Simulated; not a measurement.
**Moment against volume in GdGe (Cmcm)**

```xyz
4
Lattice="2.1467 -5.4359 0.0000 2.1467 5.4359 0.0000 0.0000 0.0000 4.0018" Properties=species:S:1:pos:R:3 pbc="T T T"
Gd    2.1467    3.9043    3.0014
Gd    2.1467   -3.9043    1.0005
Ge    2.1467    0.8746    3.0014
Ge    2.1467   -0.8746    1.0005
```

The reference geometry is a structure from the Materials Project; nothing is relaxed.

Settings: PBE, 6×6×6 k mesh, Fermi–Dirac smearing of 0.03 eV. PAW means the program on its default frozen-core files; LAPW is all-electron LAPW. Site moments are integrated in spheres about the atoms, whose radii differ between the methods. Start moments of the first PAW run (μB): Gd1 7, Gd2 7.

The cell shown is scaled evenly to other volumes, and every spin-polarised run starts from the same moments.

The search for lower states is left at its default.

Task: Over V/V₀ from 0.66 to 1.25, do the moments collapse, and if so where?

Result: The moments survive down to the smallest volume, V/V₀ = 0.66 at 78 GPa, where the largest is 6.96 μB.
```json
{"V/V₀": "0.66", "Å³/atom": "15.41", "M PAW (μB/cell)": "14.69", "M LAPW (μB/cell)": "14.69", "largest site moment, PAW (μB)": "6.96", "P PAW (GPa)": "77.6", "P LAPW (GPa)": "77.6", "F − F(unpolarised), PAW (meV/atom)": "-3504"}
{"V/V₀": "0.74", "Å³/atom": "17.28", "M PAW (μB/cell)": "14.68", "M LAPW (μB/cell)": "–", "largest site moment, PAW (μB)": "7.00", "P PAW (GPa)": "45.3", "P LAPW (GPa)": "–", "F − F(unpolarised), PAW (meV/atom)": "-3642"}
{"V/V₀": "0.8", "Å³/atom": "18.68", "M PAW (μB/cell)": "14.67", "M LAPW (μB/cell)": "–", "largest site moment, PAW (μB)": "7.02", "P PAW (GPa)": "29.0", "P LAPW (GPa)": "–", "F − F(unpolarised), PAW (meV/atom)": "-3703"}
{"V/V₀": "0.86", "Å³/atom": "20.08", "M PAW (μB/cell)": "14.65", "M LAPW (μB/cell)": "–", "largest site moment, PAW (μB)": "7.04", "P PAW (GPa)": "17.2", "P LAPW (GPa)": "–", "F − F(unpolarised), PAW (meV/atom)": "-3740"}
{"V/V₀": "0.92", "Å³/atom": "21.48", "M PAW (μB/cell)": "14.64", "M LAPW (μB/cell)": "–", "largest site moment, PAW (μB)": "7.05", "P PAW (GPa)": "8.8", "P LAPW (GPa)": "–", "F − F(unpolarised), PAW (meV/atom)": "-3759"}
{"V/V₀": "0.96", "Å³/atom": "22.42", "M PAW (μB/cell)": "14.63", "M LAPW (μB/cell)": "14.62", "largest site moment, PAW (μB)": "7.06", "P PAW (GPa)": "4.5", "P LAPW (GPa)": "4.5", "F − F(unpolarised), PAW (meV/atom)": "-3765"}
{"V/V₀": "1", "Å³/atom": "23.35", "M PAW (μB/cell)": "14.61", "M LAPW (μB/cell)": "14.61", "largest site moment, PAW (μB)": "7.06", "P PAW (GPa)": "1.0", "P LAPW (GPa)": "1.0", "F − F(unpolarised), PAW (meV/atom)": "-3766"}
{"V/V₀": "1.04", "Å³/atom": "24.28", "M PAW (μB/cell)": "14.61", "M LAPW (μB/cell)": "–", "largest site moment, PAW (μB)": "7.06", "P PAW (GPa)": "-1.8", "P LAPW (GPa)": "–", "F − F(unpolarised), PAW (meV/atom)": "-3764"}
{"V/V₀": "1.1", "Å³/atom": "25.68", "M PAW (μB/cell)": "14.62", "M LAPW (μB/cell)": "14.62", "largest site moment, PAW (μB)": "7.07", "P PAW (GPa)": "-4.9", "P LAPW (GPa)": "-4.9", "F − F(unpolarised), PAW (meV/atom)": "-3757"}
{"V/V₀": "1.25", "Å³/atom": "29.19", "M PAW (μB/cell)": "14.60", "M LAPW (μB/cell)": "–", "largest site moment, PAW (μB)": "7.06", "P PAW (GPa)": "-9.4", "P LAPW (GPa)": "–", "F − F(unpolarised), PAW (meV/atom)": "-3699"}
```

Task: How fast does the largest site moment change with volume about V₀?

Result: d ln m/d ln V ≈ ln(7.063/7.058)/ln(1.04/0.96) = 0.01. A value this small marks a localised or saturated moment.

Task: Fit a third-order Birch–Murnaghan equation to the PAW pressures of the magnetic runs between 0.85 and 1.11 V₀. What are the zero-pressure volume and bulk modulus?

Result: V = 23.66 Å³/atom (1.014 V₀), B = 73 GPa, B′ = 4.5, with a worst miss of 0.03 GPa. Cell shape and inner coordinates are held, so these aren't the relaxed crystal's values unless symmetry fixes them.

Without U a semilocal functional puts the f levels too near the Fermi level, which can change moments and the order of magnetic states; site and cell moments are spin moments.  Spin–orbit coupling is left out although heavy atoms are present. With open f shells a run can end in a state that isn't the lowest. The magnetic state is the one that this cell and start allow. It needn't be the compound's measured order, which may need a larger cell or be absent.

Timing: 24 timed runs behind this (inputs of 4 atoms) took 2.9 to 33 s of wall time each (median 6.4 s), on 2 threads of AMD EPYC 9R45 (Zen 5) or Intel Xeon Platinum 8488C (Sapphire Rapids). Launch command: `dft run input.yaml --threads 2 --pin off --max-ram 6144MiB --backend cpu --events-out ev --progress --plain --runs-dir out`. The hosts were shared with other jobs. The program was a development build.
